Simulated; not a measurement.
Cu3SbSe4: the relaxed cell by functional

The starting cell is an entry of the Crystallography Open Database (1994):

```yaml
crystal:
  lattice:
    - [-2.83045, 2.83045, 5.64000]
    - [2.83045, -2.83045, 5.64000]
    - [2.83045, 2.83045, -5.64000]
  atoms:
    - { symbol: Cu, position: [0.50000, 0.50000, 0.00000] }
    - { symbol: Cu, position: [0.75000, 0.25000, 0.50000] }
    - { symbol: Cu, position: [0.25000, 0.75000, 0.50000] }
    - { symbol: Sb, position: [0.00000, 0.00000, 0.00000] }
    - { symbol: Se, position: [0.61081, 0.61081, 0.48420] }
    - { symbol: Se, position: [0.38919, 0.87339, 0.00000] }
    - { symbol: Se, position: [0.12661, 0.12661, 0.51580] }
    - { symbol: Se, position: [0.87339, 0.38919, 0.00000] }
```

Atoms and cell were relaxed at zero pressure with plane-wave PAW DFT (one set of PAW datasets, made under PBE, for all functionals; 420 eV; 7×7×7 Γ-centred mesh, fermi-dirac occupations of width 0.100 eV; no spin polarisation, no spin-orbit coupling, no dispersion correction), keeping the symmetry (I-42m, No. 121).

Q: What cells and energies do LDA, PBEsol, PBE give?

A: The relaxed conventional cells:

```json
{"functional": "LDA", "a (Å)": "5.569", "c (Å)": "11.070", "volume (Å³/atom)": "21.46", "formation energy (eV/atom)": "-0.149"}
{"functional": "PBEsol", "a (Å)": "5.630", "c (Å)": "11.192", "volume (Å³/atom)": "22.17", "formation energy (eV/atom)": "-0.153"}
{"functional": "PBE", "a (Å)": "5.734", "c (Å)": "11.411", "volume (Å³/atom)": "23.45", "formation energy (eV/atom)": "-0.180"}
{"functional": "the entry", "a (Å)": "5.661", "c (Å)": "11.280", "volume (Å³/atom)": "22.59", "formation energy (eV/atom)": "–"}
```

LDA gives the smallest volume and PBE the largest, 9.3 % more, the usual order, since LDA overbinds and PBE's gradient terms loosen the lattice. Against the entry's volume: LDA -5.0 %, PBEsol -1.9 %, PBE +3.8 %; PBEsol comes nearest. The formation energies span 0.03 eV an atom, lowest under PBE.

Caveats: each relaxation keeps the start's symmetry, so a distorted cell may lie lower; computed cells are at 0 K with fixed nuclei, while the entry holds thermal expansion, often some tenths of a per cent in volume and more in soft crystals; formation energies are at zero smearing against the elements' usual phases under the same functional, gases as free molecules, uncorrected.

Timing: 4 timed runs behind this (inputs of 8 atoms) took 64 to 76 s of wall time each, on 2 threads of AMD EPYC 9R45 (Zen 5). Launch command: `dft run input.yaml --threads 2 --pin off --max-ram 5632MiB --backend cpu --events-out ev --progress --plain --runs-dir out`. The hosts were shared, and the program was a development build.
